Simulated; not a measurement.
Input of a run:

File input.yaml:

```yaml
crystal:
  lattice:
    - [0.0, 2.7255, 2.7255]
    - [2.7255, 0.0, 2.7255]
    - [2.7255, 2.7255, 0.0]
  atoms:
    - { symbol: P, position: [0.75, 0.75, 0.75] }
    - { symbol: Al, position: [0.0, 0.0, 0.0] }
hamiltonian:
  xc: lda
  pseudopotentials: { kind: paw }
kpoints:
  mp_grid: { grid: [8, 8, 8] }
scf:
  occupations: { method: gaussian, width: 0.02 }
output:
  forces: true
  stress: true
  eigenvalues: true
  write_density: true
  write_potential: true
  elf: true
  volumetric_format: npy
```

Potentials or basis: built-in PAW.

The run is started by

```console
$ dft run input.yaml --threads 2 --pin off --max-ram 5632MiB --backend cpu --events-out ev --progress --plain --runs-dir out
```

(1) Estimate the pressure.

(2) What does it give for the band gap on the k mesh?

## Answers

(1) -0.8 GPa.

(2) 1.44 eV, indirect (least direct gap 3.15 eV).

Caveat: the PAW data sets come from PBE, with cores solved anew for the run's functional, which leaves a small shift of forces and pressure.

**Experimental background.**

A printed reference work, data compilation reports, for a bulk crystal of AlP at 4.2 K: band gap 2.505 eV (indirect).

A measured gap of AlP is 2.505 eV (indirect; 4.2 K; a printed reference work, data compilation); the calculated 1.44 eV misses it by -1.07 eV. The value is that of LDA on a finite k mesh, which can miss the band edges, without temperature or zero-point motion. Semilocal functionals fall short of measured gaps as a rule.
